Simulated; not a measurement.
**What DFT gives for HfRh3**

```
Rh Hf
1.0
     3.92655    0.00000    0.00000
     0.00000    3.92655    0.00000
     0.00000    0.00000    3.92655
Rh Hf
3 1
Direct
  0.00000 0.50000 0.50000
  0.50000 0.00000 0.50000
  0.50000 0.50000 0.00000
  0.00000 0.00000 0.00000
```

Single point with PBE, no spin polarisation. Cutoff 420 eV, PAW datasets, 7×7×7 Γ-centred k mesh, methfessel-paxton filling (width 0.0125 eV).

Q: Is the cell too large or too small?

A: The pressure is 3.4 GPa (compression positive), so with the atoms held at these fractions the cell would first expand.

Q: How is the charge shared?

A: Bader charges in e: Hf +1.68, Rh -0.56. In the mean Hf gives up most and Rh takes most.

Q: Is there a gap?

A: It is a metal, with about 4.1 states/eV a cell as the mean within 0.25 eV of the Fermi level, mostly Rh d (70 %) and Hf d (15 %).

Q: Are the atoms at rest?

A: The forces vanish by the symmetry of the sites.

Origin: a database entry at a rescaled volume.

Run time: the run behind this (4 atoms in its input) took 14 s (wall time) on one thread (processor not recorded). The program was a development build.
